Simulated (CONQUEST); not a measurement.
# KMnF3 (Pm-3m) in CONQUEST: single point with PBEsol

Aim: the single point of KMnF3 with PBEsol.

Program: CONQUEST 1.3. These are calculated values, not measurements. Logs are shortened: lines on timing, memory, paths and dates and some standing lists are left out, and cuts for length are marked.

## 1. The crystal as given

It takes space group Pm-3m (No. 221, cubic). The conventional cell has a = 4.189 Å, b = 4.189 Å, c = 4.189 Å, α = 90.00°, β = 90.00°, γ = 90.00°. Mn (site symmetry m-3m) has 6 F at 2.09 Å as nearest neighbours. K (site symmetry m-3m) has 12 F at 2.96 Å as nearest neighbours. Around F (site symmetry 4/mmm) lie 2 Mn at 2.09 Å.

## 2. Single point, PBEsol, collinear spin, ferromagnetic start

The input, Conquest_input:

```
IO.Title KMnF3
IO.Coordinates coords.dat
IO.FractionalAtomicCoords F
IO.Iprint 2
IO.Iprint_init 1
General.NumberOfSpecies 3
General.PseudopotentialType hamann
AtomMove.TypeOfRun static
AtomMove.FullStress T
Grid.GridCutoff 200
DM.SolutionMethod diagon
Diag.MPMesh T
Diag.GammaCentred T
Diag.MPMeshX 6
Diag.MPMeshY 6
Diag.MPMeshZ 6
Diag.kT 0.00367493
minE.SCTolerance 1e-6
SC.MaxIters 100
IO.AtomChargeOutput T
Spin.SpinPolarised T
Spin.FixSpin F
SC.LinearMixingFactor 0.3
SC.MaxPulay 8
AtomMove.CalcStress F
%block ChemicalSpeciesLabel
1 54.940 Mn
2 39.100 K
3 19.000 F
%endblock
%block Mn
Atom.SpinNeUp 9.5000
Atom.SpinNeDn 5.5000
%endblock
%block K
Atom.SpinNeUp 4.5000
Atom.SpinNeDn 4.5000
%endblock
%block F
Atom.SpinNeUp 3.5000
Atom.SpinNeDn 3.5000
%endblock
```

The input, coords.dat:

```
    7.9166296539     0.0000000000     0.0000000000
    0.0000000000     7.9166296539     0.0000000000
    0.0000000000     0.0000000000     7.9166296539
5
  0.0000000000   0.0000000000   0.0000000000 1 T T T
  3.9583148269   3.9583148269   3.9583148269 2 T T T
  3.9583148269   0.0000000000   0.0000000000 3 T T T
  0.0000000000   3.9583148269   0.0000000000 3 T T T
  0.0000000000   0.0000000000   3.9583148269 3 T T T
```

Potentials or basis: PseudoDojo NC PBEsol, SZP, grid cutoff 200 Ha.

The run is started by

```sh
> OMP_NUM_THREADS=1 Conquest
```

The program printed:

```text
Simulation cell dimensions:     7.9166 a0 x     7.9166 a0 x     7.9166 a0

      Atomic coordinates (a0)
         Atom         X         Y         Z  Species
            1    0.0000    0.0000    0.0000        1
            2    3.9583    3.9583    3.9583        2
            3    3.9583    0.0000    0.0000        3
            4    0.0000    3.9583    0.0000        3
            5    0.0000    0.0000    3.9583        3

WARNING: matrix size is a prime number      53

WARNING: prime: set block_size_c = block_size_r = 1

         Monkhorst-Pack mesh:   6 x   6 x   6 gamma-centred
        This calculation includes non-local pseudopotentials,
         with a maximum core radius of     11.52907648

    Job title: KMnF3
    Job to be run: static calculation

    Ground state search:
      Support functions represented with PAO basis
      1:1 PAO to SF mapping
      Spin-polarised electrons; population difference free
      Solving for the K matrix using diagonalisation
      Using Fermi-Dirac smearing

    Integration grid size:     60 x   60 x   60

    Integration grid spacing:  0.132 a0 x 0.132 a0 x 0.132 a0

    Number of species:  3
    --------------------------------------------------------
    |   #  mass (au)  Charge (e)  SF Rad (a0)  NSF  Label  |
    --------------------------------------------------------
    |   1     54.940      15.000        7.389   13  Mn     |
    |   2     39.100       9.000       11.743   13  K      |
    |   3     19.000       7.000        4.618    9  F      |
    --------------------------------------------------------
          SCF tolerance:                 0.00000100
          SCF iterations:               100

    LibXC version:  6. 2. 2
    Using the GGA functional Perdew, Burke & Ernzerhof SOL
    Using the GGA functional Perdew, Burke & Ernzerhof SOL

           radial cut-off to be used is taken to be max PAO cut-off radius for this species:    7.153843

           greatest ang. mom. for making density from PAOs:  2

           radial cut-off to be used is taken to be max PAO cut-off radius for this species:   11.529076

           greatest ang. mom. for making density from PAOs:  2

           radial cut-off to be used is taken to be max PAO cut-off radius for this species:    4.420713

           greatest ang. mom. for making density from PAOs:  2
    Minimum blocs/proc is     3375. Maximum blocs/proc is     3375
    set_atom_dens: In set_atomic_density, electrons (spin=1):      24.500000000000
    set_atom_dens: In set_atomic_density, electrons (spin=2):      20.500000000000
 matrix_size & matrix_size_padH =           53          53

    Screened ion int: energy:    -170.450082635913 Ha

    new_SC_potl: Starting.  Tolerance:  0.10000E-05

    PulayMixSC: Starting Pulay mixing, A_up =  0.300 A_dn =  0.300
    PulayMixSC: Spin populations are to be relaxed.
          Harris-Foulkes Energy            :      -212.637376147844918 Ha
          GroundState Energy (E-(1/2)TS)   :      -212.637427845304984 Ha
          Free Energy (E-TS)               :      -212.637479542765050 Ha
          DFT Total Energy                 :      -212.541873630421890 Ha
          Total number of electrons        :        45.000000000000597
          Number of electrons spin up      :        24.499999999999904
          Number of electrons spin down    :        20.500000000000693
          Spin polarisation (NeUP - NeDN)  :         3.999999999999211
    PulayMixSC: Pulay iteration     1 residual:              0.66977E-02
          Harris-Foulkes Energy            :      -212.599425093748152 Ha
          GroundState Energy (E-(1/2)TS)   :      -212.599501157539976 Ha
          Free Energy (E-TS)               :      -212.599577221331799 Ha
          DFT Total Energy                 :      -212.593969848501217 Ha
          Total number of electrons        :        44.999991530499308
          Number of electrons spin up      :        24.649333304364102
          Number of electrons spin down    :        20.350658226135206
          Spin polarisation (NeUP - NeDN)  :         4.298675078228896
    PulayMixSC: Pulay iteration     2 residual:              0.40200E-02
          Harris-Foulkes Energy            :      -212.600022252333048 Ha
          GroundState Energy (E-(1/2)TS)   :      -212.600061505888050 Ha
          Free Energy (E-TS)               :      -212.600100759443052 Ha
          DFT Total Energy                 :      -212.599921302699642 Ha
          Total number of electrons        :        44.999972321198207
          Number of electrons spin up      :        24.852649465222175
          Number of electrons spin down    :        20.147322855976032
          Spin polarisation (NeUP - NeDN)  :         4.705326609246143
    PulayMixSC: Pulay iteration     3 residual:              0.16522E-02
          Harris-Foulkes Energy            :      -212.601460133243222 Ha
          GroundState Energy (E-(1/2)TS)   :      -212.601466706938652 Ha
          Free Energy (E-TS)               :      -212.601473280634110 Ha
[... 27 lines left out ...]
          DFT Total Energy                 :      -212.601213866766699 Ha
          Total number of electrons        :        44.999949023149966
          Number of electrons spin up      :        24.999736239991954
          Number of electrons spin down    :        20.000212783158009
          Spin polarisation (NeUP - NeDN)  :         4.999523456833945
    PulayMixSC: Pulay iteration     7 residual:              0.95893E-05
          Harris-Foulkes Energy            :      -212.601214254635295 Ha
          GroundState Energy (E-(1/2)TS)   :      -212.601221011930278 Ha
          Free Energy (E-TS)               :      -212.601227769225261 Ha
          DFT Total Energy                 :      -212.601214186121695 Ha
          Total number of electrons        :        44.999948662935168
          Number of electrons spin up      :        24.999743063762722
          Number of electrons spin down    :        20.000205599172443
          Spin polarisation (NeUP - NeDN)  :         4.999537464590279
    PulayMixSC: Pulay iteration     8 residual:              0.33202E-05
          Harris-Foulkes Energy            :      -212.601214117070526 Ha
          GroundState Energy (E-(1/2)TS)   :      -212.601220890115286 Ha
          Free Energy (E-TS)               :      -212.601227663160046 Ha
          DFT Total Energy                 :      -212.601214116693370 Ha
          Total number of electrons        :        44.999948435146706
          Number of electrons spin up      :        24.999742401681129
          Number of electrons spin down    :        20.000206033465577
          Spin polarisation (NeUP - NeDN)  :         4.999536368215551
    PulayMixSC: Pulay iteration     9 residual:              0.27980E-06
    PulayMixSC: Reached SCF tolerance of  0.27980E-06 after      9 iterations
      | Number of electrons (u/d)=        24.999742       20.000206
      |* band energy as 2Tr[K.H] =       -39.911616990215975 Ha
      |  screened ion-ion energy =      -170.450082635913475 Ha
      |  Ha correction           =        -1.992707598383337 Ha
      |  XC correction           =        -0.246811927247635 Ha
      | GS Energy as E-(1/2)TS   =      -212.601220890115286 Ha
      | Free Energy as E-TS      =      -212.601227663160046 Ha
      |* Harris-Foulkes energy   =      -212.601214117070526 Ha
      |* DFT total energy        =      -212.601214116693370 Ha
      |  estimated accuracy      =        -0.000000000377156 Ha

    force: Forces on atoms (Ha/a0)
    force:  Atom   X              Y              Z
    force:     1  -0.0000000000  -0.0000000000  -0.0000000000
    force:     2   0.0000000001   0.0000000001   0.0000000002
    force:     3   0.0000000001  -0.0000000000  -0.0000000000
    force:     4  -0.0000000000   0.0000000001  -0.0000000000
    force:     5  -0.0000000000  -0.0000000000   0.0000000001

    force: Maximum force :        0.00000000(Ha/a0) on atom         2 in z direction
    force: Force Residual:        0.00000000 Ha/a0
    force: Finished force
    get_E_and_F: Change in energy during last step of electronic optimisation:  0.13756E-06

    BIBLIOGRAPHY: Please consider citing the following references in the conquest.bib file

    CONQUEST:         Bowler2002pt, Miyazaki2004, Nakata2020
    Basis:            Bowler2019
    DM:               Bowler:2006xr
    Pseudopotentials: Hamann2013, Bowler2019
    XC references from LibXC:

    Warnings written to file Conquest_warnings; please check
```

It took 3.7 min on 1 thread of Intel Xeon 6975P-C (Granite Rapids), shared host; peak memory 2.4 GiB.

What came out:

```
Free energy            : -5785.1741 eV
Band gap on the k mesh : 1.24 eV, indirect (least direct gap 1.78 eV)
Net moment             : 5.00 μB per cell
Site moments           : Mn +4.84; K -0.08; F +0.08 μB
Mulliken charges       : Mn +0.81; K +0.42; F -0.41 e
```

Caveat: the atomic basis is small; Mulliken charges move with the basis; moments can come out somewhat high in this basis; the basis of atomic orbitals isn't converged, which shifts pressures, moduli and gaps; a cell with one magnetic atom can't hold antiferromagnetic order, which such compounds often take. A k mesh can miss the band edges.
